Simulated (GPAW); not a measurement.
Here is a GPAW 26.7.0 calculation.

File run.py:

```python
from ase import Atoms
from ase.filters import FrechetCellFilter
from ase.io import write
from ase.optimize import BFGS
from gpaw import GPAW, PW, setup_paths

setup_paths.insert(0, '.')

atoms = Atoms(['Cd', 'Cd', 'Se', 'Se'],
              cell=[[4.3, 0.0, 0.0],
                    [-2.15, 3.7239092363, 0.0],
                    [0.0, 0.0, 7.02]],
              scaled_positions=[[0.6666666667, 0.3333333333, 0.5],
                                [0.3333333333, 0.6666666667, 0.0],
                                [0.6666666667, 0.3333333333, 0.885],
                                [0.3333333333, 0.6666666667, 0.385]],
              pbc=True)

calc = GPAW(mode=PW(600),
            xc='AM05',
            kpts={'size': (5, 5, 3), 'gamma': True},
            occupations={'name': 'fermi-dirac', 'width': 0.05},
            nbands=31,
            convergence={'density': 1e-06, 'energy': 1e-06, 'eigenstates': 1e-10},
            maxiter=150,
            txt='gpaw.txt')
atoms.calc = calc
opt = BFGS(FrechetCellFilter(atoms), trajectory='relax.traj', logfile='-')
done = opt.run(fmax=0.02, steps=40)
calc.write('gs.gpw')
write('result.traj', atoms)
print('Converged:', done)
print('Cell:', atoms.cell.cellpar().round(4))
print('Volume:', round(atoms.get_volume(), 4))
print(atoms.get_scaled_positions().round(5))
```

Potentials or basis: PAW data sets generated in the run's folder for this functional, pw.

Command:

```bash
$ gpaw-setup -f AM05 Cd Se
$ OMP_NUM_THREADS=1 python run.py
```

**Question.** What does it give for the space group after relaxing (to 0.05 Å)?

**Answer.** P6_3mc (No. 186).

**Question.** Estimate the relaxed cell.

**Answer.** a = 4.319 Å, b = 4.319 Å, c = 7.024 Å, α = 90.00°, β = 90.00°, γ = 120.00°.

Forces on the atoms (eV/Å):
```
Cd   0.000  0.000  0.010
Cd   0.000  0.000  0.009
Se   0.000  0.000 -0.010
Se   0.000  0.000 -0.009
```

Caveat: the real-space grid changes only in steps as the cell moves. Zero-point motion and thermal expansion aren't in these numbers.

Timing: the AM05 cell relaxation behind this (4 atoms in its input) took 97 s of wall time on one thread of AMD EPYC 7R13 (Zen 3). The host was shared with other jobs, which can slow a run.
